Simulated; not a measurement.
## Random displacements in Ga2O3

All numbers below come from DFT r2SCAN, scalar-relativistic, plane waves, PAW. The runs took a 500 eV cutoff, a Γ-centred 6×6×6 mesh and Gaussian smearing (0.05 eV). No spin polarisation. Energies are free energies at this smearing, counted from the undisturbed cell; pressure is positive in compression.

Zero of the scan (relaxed at this level; this form isn't the usual structure):

```yaml
crystal:
  lattice:
    - [2.49230, 1.43893, 4.48067]
    - [-2.49230, 1.43893, 4.48067]
    - [0.00000, -2.87786, 4.48067]
  atoms:
    - { symbol: Ga, position: [0.35540, 0.35540, 0.35540] }
    - { symbol: Ga, position: [0.14460, 0.14460, 0.14460] }
    - { symbol: Ga, position: [0.64460, 0.64460, 0.64460] }
    - { symbol: Ga, position: [0.85540, 0.85540, 0.85540] }
    - { symbol: O, position: [0.55363, 0.94637, 0.25000] }
    - { symbol: O, position: [0.25000, 0.55363, 0.94637] }
    - { symbol: O, position: [0.94637, 0.25000, 0.55363] }
    - { symbol: O, position: [0.44637, 0.05363, 0.75000] }
    - { symbol: O, position: [0.75000, 0.44637, 0.05363] }
    - { symbol: O, position: [0.05363, 0.75000, 0.44637] }
```

The atoms are displaced (Å, in the unstrained cell):

```csv
atom,ux,uy,uz
Ga1,-0.050,-0.179,-0.198
Ga2,0.084,-0.060,0.244
Ga3,-0.308,0.400,-0.105
Ga4,-0.230,-0.167,-0.199
O5,0.269,-0.243,0.121
O6,-0.356,0.187,0.452
O7,0.297,0.005,0.018
O8,0.049,-0.118,-0.494
O9,-0.019,0.139,-0.115
O10,0.266,0.036,0.275
```

Strain (Voigt, engineering shear): (-0.0039, -0.0105, -0.0011, 0.0113, 0.0113, 0.0144).

Q: What are the energy change, the stress and the forces?

A: ΔE = 3975.7 meV/atom; stress (xx, yy, zz, yz, xz, xy; compression positive) (66.04, 157.33, 122.14, -109.13, 39.31, -63.47) GPa; gap on the mesh 0.52 eV.
| atom | Fx (eV/Å) | Fy | Fz |
| --- | --- | --- | --- |
| Ga1 | -3.79 | 6.54 | 6.66 |
| Ga2 | -2.24 | 1.13 | -5.56 |
| Ga3 | 61.01 | -104.11 | 74.24 |
| Ga4 | 3.72 | 2.02 | -0.01 |
| O5 | -51.26 | 106.35 | -80.38 |
| O6 | 3.14 | -6.68 | -6.26 |
| O7 | -5.02 | -3.30 | -3.23 |
| O8 | -5.90 | -0.24 | 14.29 |
| O9 | 1.70 | -1.44 | 1.02 |
| O10 | -1.36 | -0.28 | -0.78 |

Cost: 1 run of about 1.8 core-minutes, on Oxide Virtual Turin-like Processor (Zen 5) (shared hosts).